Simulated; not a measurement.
Computed with DFT PBE, scalar-relativistic, plane waves, PAW. Settings: cutoff 420 eV, Γ-centred meshes spaced at most about 0.3 Å⁻¹, and about 0.25 Å⁻¹ or finer for metals (2π included), Gaussian smearing. Spin is collinear in cells that carry moments; the others ran without spin or lost their moments.

These are static total energies at zero pressure.

Question: Which of these relaxed structures of TiTeSe is the lowest in energy?
A.
(no moments)
```
Ti Te Se
1.0
     4.26272    0.00000    0.00000
     0.00000    4.26272    0.00000
     0.00000    0.00000    7.22726
Ti Te Se
2 2 2
Direct
  0.00000 0.50000 0.21957
  0.50000 0.00000 0.78043
  0.00000 0.50000 0.62093
  0.50000 0.00000 0.37907
  0.00000 0.00000 0.00000
  0.50000 0.50000 0.00000
```

B.
(no moments)
```
Ti Te Se
1.0
     4.68967    0.00000    0.00000
    -2.34483    4.06137    0.00000
     0.00000    0.00000    3.50692
Ti Te Se
1 1 1
Cartesian
  2.3448 1.3538 1.7535
  0.0000 2.7076 1.7535
  0.0000 0.0000 0.0000
```

C.
(no moments)
```
Ti Te Se
1.0
     3.64985    0.00000    0.00000
    -1.82492    3.16086    0.00000
     0.00000    0.00000    6.94145
Ti Te Se
1 1 1
Direct
  0.00000 0.00000 0.97937
  0.66667 0.33333 0.24619
  0.33333 0.66667 0.77445
```

D.
(parallel moments up to 0.9 μB)
```
Ti Te Se
1.0
     4.27017    0.00000    0.00000
    -2.13508    3.69807    0.00000
     0.00000    0.00000   13.36375
Ti Te Se
2 2 2
Cartesian
  0.0000 2.4654 6.6819
  2.1351 1.2327 6.6819
  0.0000 0.0000 4.9400
  0.0000 0.0000 8.4237
  0.0000 0.0000 1.0981
  0.0000 0.0000 12.2656
```

Answer: C. The next of these, A, lies 0.31 eV/atom higher. Forms: C P3m1; A P4/nmm; B P-6m2; D P6/mmm. Counting Se or Te atoms around Ti (for each partner element, those within 1.25 times its shortest distance or 1.15 times the sum of covalent radii, where it is the nearest in units of that sum or under 1.3; a plus sign parts groups by distance over the sum of covalent radii): C has Ti 6; A has Ti 9; B has Ti 3+6; D has Ti 6. D holds Se–Se pairs (shortest 2.20 Å) (bonds between like non-metal atoms; other contacts aren't counted). Origin: A, B and D, invented; C, reached from a Materials Project cell.

No dispersion correction is applied, so the spacing and binding between layers, chains or molecules are poorly described (P3m1, P6/mmm), and this can change margins and order among such cells. These runs have no spin–orbit coupling, which can matter for Te. The magnetic state reached may not be the lowest. Cells relaxed within their symmetry can be saddle points. Some candidate types were left out of the draw beforehand, so a known form may be missing.
